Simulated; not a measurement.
**Two-dimensional strain map in ScCu**

Level of theory: DFT PBEsol, scalar-relativistic, plane waves, PAW. Settings: plane waves to 420 eV, k-mesh 14×14×14 (Γ-centred), Gaussian smearing 0.15 eV. No spin polarisation. Energies are free energies at this smearing, counted from the undisturbed cell; pressure is positive in compression.

Reference structure (as given, not relaxed at this level; it stands at -3.9 GPa, and it needn't be the usual structure):

```yaml
crystal:
  lattice:
    - [3.25600, 0.00000, 0.00000]
    - [0.00000, 3.25600, 0.00000]
    - [0.00000, 0.00000, 3.25600]
  atoms:
    - { symbol: Sc, position: [0.50000, 0.50000, 0.50000] }
    - { symbol: Cu, position: [0.00000, 0.00000, 0.00000] }
```

The cell is strained by p along both x and y and by q along z, fractional coordinates fixed. Points are written (p, q).

Energy above the undisturbed cell in meV/atom (a dash: not computed):

| p \ q | -0.030 | -0.015 | 0.000 | 0.015 | 0.030 |
| --- | --- | --- | --- | --- | --- |
| -0.030 | ? | -3.1 | -5.7 | -4.8 | -0.8 |
| -0.015 | -7.1 | -9.2 | -7.9 | -3.4 | 4.0 |
| 0.000 | -6.4 | -4.8 | 0.0 | 7.7 | 18.2 |
| 0.015 | 4.3 | ? | ? | 27.6 | ? |
| 0.030 | 23.9 | 31.4 | 42.0 | 55.3 | 70.9 |

(1) Fill in the withheld energies.

Answers

(1) (-0.030, -0.030): 3.0; (0.015, -0.015): 9.1; (0.015, 0.000): 16.9; (0.015, 0.030): 40.8.

Run times: 24 of the runs behind this (PBEsol single point; inputs of 2 atoms) took 2.1 to 10 s of wall time each (median 7.3 s), on one thread of Arm Neoverse V2 or Intel Xeon 6975P-C (Granite Rapids). Launch command: `dft run input.yaml --threads 1 --pin off --max-ram 2560MiB --backend cpu --events-out ev --progress --plain --runs-dir out`. The hosts were shared, and the program was a development build.
